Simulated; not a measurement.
CaFe2As2:

```
CELL_PARAMETERS angstrom
0.00000 2.74760 5.90119
2.74400 0.00000 5.90119
2.74400 2.74760 0.00000
ATOMIC_POSITIONS crystal
As 0.12376 0.12376 0.87624
As 0.87624 0.87624 0.12376
Fe 0.75000 0.75000 0.75000
Fe 0.25000 0.25000 0.25000
Ca 0.50000 0.50000 0.50000
```

The cell is a database's computed one.

| Item | Value |
| --- | --- |
| Program | unnamed code |
| Task | single point |
| Functional | PBEsol |
| Potentials or basis | built-in PAW |
| Cutoff | 420 eV (not typed: the program's choice for these potentials) |
| k mesh | 7 × 7 × 7 |
| Occupations | fermi-dirac, width 0.05 eV |
| Spin | collinear spin, ferromagnetic start |
| Starting moments | [0.0, 0.0, 3.0, 3.0, 0.0] μB |

On this cell: pressure -5.8 GPa; largest force 0.614 eV/Å; net moment 4.84 μB per cell; site moments As -0.03; Fe +2.35; Ca +0.04 μB; band gap on the k mesh none (metal or under the smearing width).

The same run follows on a disturbed copy (atoms moved at random, drawn with an rms of 0.05 Å):

```xyz
5
Lattice="0.0000 2.7476 5.9012 2.7440 0.0000 5.9012 2.7440 2.7476 0.0000" Properties=species:S:1:pos:R:3 pbc="T T T"
As    2.7746    2.7467    1.4669
As    2.7258    2.7577   10.2796
Fe    4.2007    4.1423    8.9054
Fe    1.3548    1.3905    2.9276
Ca    2.7479    2.7261    5.8651
```

Question: What changes?

Answer: The energy (extrapolated to zero smearing) moves by +3.2 meV/atom; pressure -5.2 GPa; largest force 0.832 eV/Å; net moment 4.63 μB per cell; site moments As -0.03; Fe +2.21, +2.25; Ca +0.04 μB; band gap on the k mesh none (metal or under the smearing width).

Forces on the atoms (eV/Å):
```
As  -0.013 -0.151  0.624
As   0.369  0.371 -0.099
Fe  -0.430 -0.351 -0.620
Fe   0.066  0.066  0.014
Ca   0.008  0.065  0.081
```

Stress tensor (GPa, compression positive):
```
-5.02  0.95  0.81
 0.95 -5.09  1.08
 0.81  1.08 -5.45
```

Caveats: only a ferromagnetic start was run, and an antiferromagnetic order may lie lower in energy; the PAW data sets come from PBE, with cores solved anew for the run's functional, which leaves a small shift of forces and pressure.

Of two timed runs behind this (PBEsol single point; inputs of 5 atoms), the shorter took 20 s of wall time and the longer 2.4 min, on 2 threads of Arm Neoverse V2. Launch command: `dft run input.yaml --threads 2 --pin off --max-ram 5632MiB --backend cpu --events-out ev --progress --plain --runs-dir out`. The hosts were shared with other jobs. The program was a development build.
